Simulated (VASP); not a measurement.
# BaO2 (I4/mmm) in VASP: single point with PBEsol

Aim: the single point of BaO2 with PBEsol.

Everything below comes from runs of VASP 6.6.1. Logs are shortened: lines on timing, memory, paths and dates and some standing lists are left out, and cuts for length are marked.

### 1 The structure

Symmetry: I4/mmm, No. 139, tetragonal system. Conventional cell: a = 3.802 Å, b = 3.802 Å, c = 6.779 Å, α = 90.00°, β = 90.00°, γ = 90.00°. Ba (site symmetry 4/mmm) is surrounded by 10 O at 2.65 to 2.79 Å. O (site symmetry 4mm) has 1 O at 1.48 Å as nearest neighbours.

### 2 Single point, PBEsol

The input, INCAR:

```
PREC = Accurate
ENCUT = 520
EDIFF = 1E-6
ISMEAR = 0
SIGMA = 0.1
LREAL = False
LASPH = True
NELM = 100
ALGO = Normal
ISIF = 2
LWAVE = False
LCHARG = False
GGA = PS
NBANDS = 18
```

The input, KPOINTS:

```
regular mesh
0
Gamma
  6 6 6
```

The input, POSCAR:

```
BaO2
1.0
   -1.9008000000      1.9008000000      3.3893000000
    1.9008000000     -1.9008000000      3.3893000000
    1.9008000000      1.9008000000     -3.3893000000
Ba O
1 2
Direct
    0.0000000000      0.0000000000      0.0000000000
    0.3907000000      0.3907000000      0.0000000000
    0.6093000000      0.6093000000      0.0000000000
```

Potentials or basis: VASP PAW PBE potentials, release 64 (Ba_sv, O).

Started as:

```sh
$ cat potpaw_PBE.64/Ba_sv/POTCAR potpaw_PBE.64/O/POTCAR > POTCAR
$ mpirun -np 1 vasp_std > vasp.out
```

OUTCAR:

```text
PREC = Accurate
   ENCUT = 520
   EDIFF = 1E-6
   ISMEAR = 0
   LREAL = False
   LASPH = True
   NELM = 100
   ISIF = 2
   GGA = PS

 ion  position               nearest neighbor table
   1  0.000  0.000  0.000-   2 2.65   3 2.65   3 2.79   3 2.79   3 2.79   2 2.79   2 2.79   2 2.79
                             3 2.79   2 2.79
   2  0.391  0.391  0.000-   3 1.48   1 2.65   1 2.79   1 2.79   1 2.79   1 2.79
   3  0.609  0.609  0.000-   2 1.48   1 2.65   1 2.79   1 2.79   1 2.79   1 2.79

  LATTYP: Found a body centered tetragonal cell.
 ALAT       =     3.8016000000
 C/A-ratio  =     1.7830913300

  Lattice vectors:

 A1 = (  -1.9008000000,   1.9008000000,   3.3893000000)
 A2 = (   1.9008000000,  -1.9008000000,   3.3893000000)
 A3 = (   1.9008000000,   1.9008000000,  -3.3893000000)

Analysis of symmetry for initial positions (statically):
=====================================================================
 Subroutine PRICEL returns:
 Original cell was already a primitive cell.

 Routine SETGRP: Setting up the symmetry group for a
 body centered tetragonal supercell.

 Subroutine GETGRP returns: Found 16 space group operations
 (whereof 16 operations were pure point group operations)
 out of a pool of 16 trial point group operations.

The static configuration has the point symmetry D_4h.

Analysis of symmetry for dynamics (positions and initial velocities):
=====================================================================
 Subroutine PRICEL returns:
 Original cell was already a primitive cell.

 Routine SETGRP: Setting up the symmetry group for a
 body centered tetragonal supercell.

 Subroutine GETGRP returns: Found 16 space group operations
 (whereof 16 operations were pure point group operations)
 out of a pool of 16 trial point group operations.

The dynamic configuration has the point symmetry D_4h.

 Subroutine INISYM returns: Found 16 space group operations
 (whereof 16 operations are pure point group operations),
 and found     1 'primitive' translations

----------------------------------------------------------------------------------------

                                     Primitive cell

  volume of cell :      48.9827

  direct lattice vectors                    reciprocal lattice vectors
    -1.900800000  1.900800000  3.389300000     0.000000000  0.263047138  0.147523087
     1.900800000 -1.900800000  3.389300000     0.263047138  0.000000000  0.147523087
     1.900800000  1.900800000 -3.389300000     0.263047138  0.263047138  0.000000000

  length of vectors
     4.325902885  4.325902885  4.325902885     0.301590547  0.301590547  0.372004830

  position of ions in fractional coordinates (direct lattice)
     0.000000000  0.000000000  0.000000000
     0.390700000  0.390700000  0.000000000
     0.609300000  0.609300000  0.000000000

  ion indices of the primitive-cell ions
   primitive index   ion index
                 1           1
                 2           2
                 3           3

----------------------------------------------------------------------------------------

 KPOINTS: regular mesh

Automatic generation of k-mesh.
 Grid dimensions read from file:
 generate k-points for:    6    6    6

 Generating k-lattice:

  Cartesian coordinates                     Fractional coordinates (reciprocal lattice)
     0.000000000  0.043841190  0.024587181     0.166666667  0.000000000 -0.000000000
     0.043841190  0.000000000  0.024587181     0.000000000  0.166666667 -0.000000000
     0.043841190  0.043841190  0.000000000     0.000000000  0.000000000  0.166666667

  Length of vectors
     0.050265091  0.050265091  0.062000805

  Shift w.r.t. Gamma in fractional coordinates (k-lattice)
     0.000000000  0.000000000  0.000000000

 Subroutine IBZKPT returns following result:
 ===========================================

 Found     30 irreducible k-points:

 Following reciprocal coordinates:
            Coordinates               Weight
  0.000000  0.000000  0.000000      1.000000
  0.166667  0.000000  0.000000      8.000000
  0.333333  0.000000  0.000000      8.000000
  0.500000  0.000000  0.000000      4.000000
  0.166667  0.166667  0.000000      8.000000
  0.333333  0.166667  0.000000     16.000000
[... 16 lines left out ...]
 -0.333333 -0.333333  0.166667      8.000000
 -0.166667 -0.333333  0.166667      8.000000
 [... further k-points ...]
   k-points           NKPTS =     30   k-points in BZ     NKDIM =     30   number of bands    NBANDS=     18
   number of dos      NEDOS =    301   number of ions     NIONS =      3
   total plane-waves  NPLWV =  32768
   dimension x,y,z NGX =    32 NGY =   32 NGZ =   32
   dimension x,y,z NGXF=    64 NGYF=   64 NGZF=   64
   ions per type =               1   2
   NGX,Y,Z   is equivalent  to a cutoff of  12.30, 12.30, 12.30 a.u.
   NGXF,Y,Z  is equivalent  to a cutoff of  24.60, 24.60, 24.60 a.u.
 SYSTEM =  unknown system
   PREC   = accura    normal or accurate (medium, high low for compatibility)
   ISTART =      0    job   : 0-new  1-cont  2-samecut
   ICHARG =      2    charge: 1-file 2-atom 10-const
   ISPIN  =      1    spin polarized calculation?
   LNONCOLLINEAR =      F non collinear calculations
   LSORBIT =      F    spin-orbit coupling
   LASPH  =      T    aspherical Exc in radial PAW
   ENCUT  =  520.0 eV  38.22 Ry    6.18 a.u.   8.04  8.04  8.04*2*pi/ulx,y,z
   NELM   =    100;   NELMIN=  2; NELMDL= -5     # of ELM steps
   EDIFF  = 0.1E-05   stopping-criterion for ELM
   LREAL  =      F    real-space projection
   EDIFFG = 0.1E-04   stopping-criterion for IOM
   NSW    =      0    number of steps for IOM
   IBRION =     -1    ionic relax: 0-MD 1-quasi-New 2-CG
   NFREE  =      0    steps in history (QN), initial steepest desc. (CG)
   ISIF   =      2    stress and relaxation
   ISYM   =      2    0-nonsym 1-usesym 2-fastsym
   POTIM  = 0.5000    time-step for ionic-motion
   TEBEG  =    0.0;   TEEND  =   0.0 temperature during run
   PSTRESS=    0.0 pullay stress
   NELECT =      22.0000    total number of electrons
   NUPDOWN=      -1.0000    fix difference up-down
   EMIN   =  10.00;   EMAX   =-10.00  energy-range for DOS
   EFERMI =   0.00;   METHOD = LEGACY
   ISMEAR =     0;   SIGMA  =   0.10  broadening in eV -4-tet -1-fermi 0-gaus
   EFERMI_NEDOS =   21; number of points for ismear=-14 and -15
   IALGO  =     38    algorithm
   IMIX   =      4    mixing-type and parameters
     AMIX     =   0.40;   BMIX     =  1.00
     AMIX_MAG =   1.60;   BMIX_MAG =  1.00
  volume/ion in A,a.u.               =      16.33       110.18
  Fermi-wavevector in a.u.,A,eV,Ry     =   1.253723  2.369192 21.385913  1.571820
  Thomas-Fermi vector in A             =   2.387562
   LORBIT       =      0    0 simple, 1 ext, 2 COOP (PROOUT), +10 PAW based schemes
   GGA     = PS    functional components
   LHFCALC =     F    Hartree Fock is set to
   AEXX    =    0.0000 exact exchange contribution
   IVDW    =     0    specifies the selected vdW correction
   LEPSILON=     F    determine dielectric tensor
   LRPA    =     F    only Hartree local field effects (RPA)
 non-spin polarized calculation
 Gauss-broadening in eV      SIGMA  =   0.10
  energy-cutoff  :      520.00
  volume of cell :       48.98
 maximum number of plane-waves:      1335
   NGX = 17   NGY = 17   NGZ = 17

 number of electron      21.9999997 magnetization

 Free energy of the ion-electron system (eV)
  ---------------------------------------------------
  ext. energy  EPLUGINS =         0.00000000
  ---------------------------------------------------
  free energy    TOTEN  =       -18.30550402 eV

  energy without entropy =      -18.30550402  energy(sigma->0) =      -18.30550402

 E-fermi :   2.9341     XC(G=0): -10.2493

 val. band max:        2.4064427564   @ k =   0.5000   0.5000   0.5000
 cond. band min:       4.3994332070   @ k =   0.5000   0.5000   0.5000
 fundamental gap:      1.9929904506
 Fermi energy:         2.9340740456

 k-point     1 :       0.0000    0.0000    0.0000
  band No.  band energies     occupation
      1     -23.9003      2.00000
      2     -18.2705      2.00000
      3     -11.8626      2.00000
      4      -8.5797      2.00000
      5      -8.5755      2.00000
      6      -8.5755      2.00000
[... 10 lines left out ...]
     17      10.2286      0.00000
     18      10.2286      0.00000

 k-point     2 :       0.1667    0.0000    0.0000
  band No.  band energies     occupation
      1     -23.8304      2.00000
      2     -18.3711      2.00000
      3     -11.9087      2.00000
      4      -8.7322      2.00000
      5      -8.6524      2.00000
      6      -8.5294      2.00000
[... 10 lines left out ...]
     17      10.1708      0.00000
     18      10.3066      0.00000

 k-point     3 :       0.3333    0.0000    0.0000
  band No.  band energies     occupation
      1     -23.6821      2.00000
      2     -18.5818      2.00000
      3     -12.0004      2.00000
      4      -8.9947      2.00000
      5      -8.7919      2.00000
      6      -8.4300      2.00000
[... 10 lines left out ...]
     17      11.3107      0.00000
     18      11.5984      0.00000

 k-point     4 :       0.5000    0.0000    0.0000
  band No.  band energies     occupation
      1     -23.6032      2.00000
      2     -18.6924      2.00000
      3     -12.0461      2.00000
      4      -9.1105      2.00000
      5      -8.8550      2.00000
      6      -8.3761      2.00000
[... 375 lines left out ...]
      4      -8.8826      2.00000
      5      -8.7064      2.00000
      6      -8.5065      2.00000
[... 10 lines left out ...]
     17      11.4986      0.00000
     18      13.0941      0.00000

 k-point    23 :      -0.3333   -0.3333    0.1667
  band No.  band energies     occupation
      1     -23.6734      2.00000
      2     -18.5117      2.00000
      3     -12.5151      2.00000
      4      -9.0735      2.00000
      5      -8.5857      2.00000
      6      -8.5259      2.00000
[... 10 lines left out ...]
     17      11.0572      0.00000
     18      12.8313      0.00000

 k-point    24 :      -0.1667   -0.3333    0.1667
  band No.  band energies     occupation
      1     -23.7545      2.00000
      2     -18.4419      2.00000
      3     -12.2210      2.00000
      4      -8.8855      2.00000
      5      -8.7582      2.00000
      6      -8.6380      2.00000
[... 10 lines left out ...]
     17      10.4285      0.00000
     18      11.9010      0.00000

 [... further k-points ...]

------------------------ aborting loop because EDIFF is reached ----------------------------------------

  FORCE on cell =-STRESS in cart. coord.  units (eV):
  Direction    XX          YY          ZZ          XY          YZ          ZX
  --------------------------------------------------------------------------------------
  -------------------------------------------------------------------------------------
  Total        0.1170216      0.1170216      0.2663910      0.0000000     -0.0000000      0.0000000
  in kB        3.8276640      3.8276640      8.7133926      0.0000000     -0.0000000      0.0000000
  external PRESSURE =       5.4562402 kB  Pullay stress =       0.0000000 kB

 VOLUME and BASIS-vectors are now :
 -----------------------------------------------------------------------------
  energy-cutoff  :      520.00
  volume of cell :       48.98
      direct lattice vectors                 reciprocal lattice vectors
    -1.900800000  1.900800000  3.389300000     0.000000000  0.263047138  0.147523087
     1.900800000 -1.900800000  3.389300000     0.263047138  0.000000000  0.147523087
     1.900800000  1.900800000 -3.389300000     0.263047138  0.263047138  0.000000000

 POSITION                                       TOTAL-FORCE (eV/Angst)
 -----------------------------------------------------------------------------------
      0.00000      0.00000      0.00000         0.000000      0.000000     -0.000000
      0.00000      0.00000      2.64840        -0.000000     -0.000000      0.033019
      0.00000      0.00000      4.13020        -0.000000     -0.000000     -0.033019
 -----------------------------------------------------------------------------------
    total drift:                                0.000000      0.000000     -0.000000

  FREE ENERGIE OF THE ION-ELECTRON SYSTEM (eV)
  ---------------------------------------------------
  free  energy   TOTEN  =       -18.3055040229 eV

  energy  without entropy=      -18.3055040229  energy(sigma->0) =      -18.30550402
```

Wall time 25 s (1 thread of AMD EPYC 7R13 (Zen 3), shared host); peak memory 0.16 GiB.

Results:

```
Free energy            : -18.3055 eV
Pressure               : 0.5 GPa
Largest force          : 0.033 eV/Å
Band gap on the k mesh : 1.99 eV, direct
```

Forces in eV/Å, atoms in the order of the input:
```
Ba   0.000  0.000  0.000
O    0.000  0.000  0.033
O    0.000  0.000 -0.033
```

Caveat: the PAW data sets were made with another functional, which shifts forces and pressure a little; spin-orbit coupling is left out, which moves the levels of the heavy elements. PBEsol gaps usually lie below the measured ones, often by a third to a half.
